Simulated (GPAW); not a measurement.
A run of GPAW 26.7.0 is set up as follows.

run.py

```python
from ase import Atoms
from ase.dft.bandgap import bandgap
from ase.io import write
from ase.units import GPa
from gpaw import GPAW, PW

atoms = Atoms(['Se', 'Se', 'Se', 'Se', 'Ge', 'Ge'],
              cell=[[-2.9683150457, 2.9683150457, 4.7856540259],
                    [2.9683150457, -2.9683150457, 4.7856540259],
                    [2.9683150457, 2.9683150457, -4.7856540259]],
              scaled_positions=[[0.108046, 0.122425, 0.491369],
                                [0.870005, 0.362228, 0.976602],
                                [0.382375, 0.885265, 0.01852],
                                [0.637998, 0.617208, 0.519201],
                                [0.000933, 0.005906, 0.007841],
                                [0.747741, 0.242525, 0.493369]],
              pbc=True)

calc = GPAW(mode=PW(600),
            xc='PBE',
            kpts={'size': (6, 6, 6), 'gamma': True},
            occupations={'name': 'fermi-dirac', 'width': 0.05},
            nbands=30,
            convergence={'density': 1e-05, 'energy': 1e-05},
            maxiter=150,
            txt='gpaw.txt')
atoms.calc = calc
energy = atoms.get_potential_energy()
forces = atoms.get_forces()
stress = atoms.get_stress()
calc.write('gs.gpw')
write('result.traj', atoms)
print(f'Energy: {energy:.6f} eV')
print('Forces (eV/A):')
print(forces.round(4))
print('Stress (GPa):', (stress / GPa).round(3))
print('Fermi level:', round(calc.get_fermi_level(), 4), 'eV')
print(f'Gap: {bandgap(calc)[0]:.4f} eV, direct: {bandgap(calc, direct=True)[0]:.4f} eV')
```

Potentials or basis: GPAW PAW data sets (gpaw-data 1.2.1), pw.

Run with:

```bash
$ OMP_NUM_THREADS=1 python run.py
```

Predict the band gap on the k mesh.

1.52 eV, indirect (least direct gap 1.84 eV).

What does it give for the largest force?

0.834 eV/Å.

What does it give for the pressure?

2.8 GPa.

Forces in eV/Å, atoms in the order of the input:
```
Se  -0.339  0.577  0.374
Se   0.509  0.469 -0.404
Se  -0.350 -0.609 -0.450
Se   0.386 -0.526  0.389
Ge  -0.347  0.061  0.037
Ge   0.140  0.028  0.053
```

A k mesh can miss the band edges.

Cost: the PBE single point behind this (6 atoms in its input) took 7.1 min (wall time) on one thread of Intel Xeon at 2.7 GHz. The host was shared, so the time is rough.
